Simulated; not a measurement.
## Pressure against volume: YbS

Space group Fm-3m (No. 225). a = 5.664 Å, b = 5.664 Å, c = 5.664 Å, α = 90.00°, β = 90.00°, γ = 90.00°
```
atom  site  symmetry       x       y       z
  Yb    4b      m-3m  0.5000  0.0000  0.0000
   S    4a      m-3m  0.0000  0.0000  0.0000
```

The runs use the primitive cell with vectors (0.000, 2.832, 2.832), (2.832, 0.000, 2.832), (2.832, 2.832, 0.000) Å, to which the k mesh refers.

The structure is cubic, space group Fm-3m (No. 225). The conventional cell has a = 5.664 Å, b = 5.664 Å, c = 5.664 Å, α = 90.00°, β = 90.00°, γ = 90.00°. Around Yb (site symmetry m-3m) lie 6 S at 2.83 Å. S (site symmetry m-3m) is surrounded by 6 Yb at 2.83 Å.

The cell is the one relaxed in the Materials Project (mp-1820), not relaxed further here; entries there can be hypothetical.

Where the f shell is localised, expect the real compound to differ from this run without U.

No spin–orbit coupling, which matters for the heavy atoms here.

Levels of theory: DFT, r2SCAN, all-electron LAPW, scalar-relativistic; DFT, r2SCAN, PAW with the program's default frozen-core files, scalar-relativistic.

For LAPW: a Γ-centred 9×9×9 k mesh, Fermi–Dirac smearing of 0.02 eV, basis error target 0.25 meV/atom, no spin polarisation. PAW takes a cutoff of 500 eV at this cell (files made with PBE, cores remade for this functional). The runs share mesh, smearing and spin set-up. Plane-wave (PAW) pressures include the program's estimate of the Pulay term.

The cell above is scaled evenly, with fractional coordinates and shape held.

| V/V(cell) | V (Å³/atom) | P, LAPW (GPa) | P, PAW (GPa) | free energy over the lowest listed, PAW (meV/atom) |
| --- | --- | --- | --- | --- |
| 0.9500 | 21.575 | -0.34 | -0.35 | 0.0 |
| 0.9750 | 22.143 | ? | ? | ? |
| 1.0000 | 22.711 | -3.32 | -3.34 | 13.6 |
| 1.0250 | 23.279 | -4.54 | -4.56 | 27.6 |
| 1.0500 | 23.846 | -5.60 | -5.62 | 45.7 |

Problem. Fill in the row V/V(cell) = 0.9750.

Solution. P, LAPW (GPa) = -1.93, P, PAW (GPa) = -1.95, free energy over the lowest listed, PAW (meV/atom) = 4.1.

Time and hardware: 10 timed runs behind this (inputs of 2 atoms) needed 4.9 to 19 s of wall time each (median 11 s), on one thread (processor not recorded). Launch command: `dft run input.yaml --threads 1 --pin off --max-ram 3072MiB --backend cpu --events-out ev --progress --plain --runs-dir out`. The program was a development build.
